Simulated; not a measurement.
The system is CrTe2.

```
Te Cr
1.0
     3.86326    0.00000    0.00000
    -1.93163    3.34568    0.00000
     0.00000    0.00000    6.19955
Te Cr
2 1
Direct
  0.66667 0.33333 0.74788
  0.33333 0.66667 0.25212
  0.00000 0.00000 0.50000
```

The cell is a database's computed one.

Base run:

```yaml
Program: an electronic-structure code
Functional: PBEsol
Potentials_or_basis: all-electron LAPW, scalar-relativistic
Cutoff: 238 eV
Density_cutoff: 954 eV
Basis_error_allowed: 0.002 eV/atom
k_mesh: 8 × 8 × 5
Occupations: fermi-dirac, width 0.05 eV
Spin: no spin polarisation
```

Its results: pressure -8.1 GPa; largest force 0.298 eV/Å.

Task: After a change of settings the same cell gave: pressure -5.9 GPa; net moment 2.49 μB per cell; site moments Te -0.15; Cr +2.73 μB; largest force 0.429 eV/Å. Which change was it?
A. basis error allowed from 0.002 eV/atom to 0.001 eV/atom; spin from no spin polarisation to collinear spin, ferromagnetic start
B. spin from no spin polarisation to collinear spin, ferromagnetic start
C. functional from PBEsol to LDA; spin from no spin polarisation to collinear spin, ferromagnetic start

Result: C.

Caveats: this functional lacks dispersion, which binds the layers, so the pressure and a relaxed spacing across them are unreliable (some runs); a cell with one magnetic atom can't hold antiferromagnetic order, which such compounds often take (some runs).

Not every run made on this cell is shown here.

Wall time of the runs with 3 atoms in the input: LDA band structure, 24 s; PBEsol single point (2 runs), 24 to 25 s each; PBEsol band structure, 25 s. They ran on 4 threads of Arm Neoverse V1 or Intel Xeon at 2.5 GHz (Skylake/Cascade Lake). Each time covers all that its run computed. The hosts were shared with other jobs. The program was a development build.
